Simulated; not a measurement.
NiS:

```
Ni S
1.0
     3.42500    0.00000    0.00000
    -1.71250    2.96614    0.00000
     0.00000    0.00000    5.34000
Ni S
2 2
Direct
  0.00000 0.00000 0.50000
  0.00000 0.00000 0.00000
  0.66667 0.33333 0.75000
  0.33333 0.66667 0.25000
```

Base run:

| Item | Value |
| --- | --- |
| Program | unnamed code |
| Functional | LDA |
| Potentials or basis | built-in PAW |
| Cutoff | 420 eV |
| Density cutoff | 1680 eV |
| k mesh | 9 × 9 × 5 |
| Occupations | fermi-dirac, width 0.05 eV |
| Spin | collinear spin, ferromagnetic start |
| Starting moments | [1.0, 1.0, 0.0, 0.0] μB |

Its results: band gap on the k mesh none (metal or under the smearing width); pressure -12.5 GPa; net moment 0.00 μB per cell.

Task: The run is repeated on the same cell with these changes: hubbard terms from none to Ni d U = 2 eV; hubbard projectors from none to ortho-atomic (the default). What comes out?

Result: Band gap on the k mesh none (metal or under the smearing width); pressure -9.4 GPa; net moment 0.00 μB per cell; site moments Ni -0.72, +0.72; S +0.00 μB.

Caveats: the PAW data sets come from PBE, with cores solved anew for the run's functional, which leaves a small shift of forces and pressure; the magnetic or orbital state may not be the lowest (some runs).

Not every run made on this cell is shown here.

Wall times with 4 atoms in the input: LDA band structure, 33 s on 2 threads of Intel Xeon at 2.5 GHz (Skylake/Cascade Lake); LDA+U band structure, 57 s on 2 threads of Arm Neoverse V1. The times give a sense of scale, and aren't a controlled comparison. The hosts were shared with other jobs. The program was a development build.
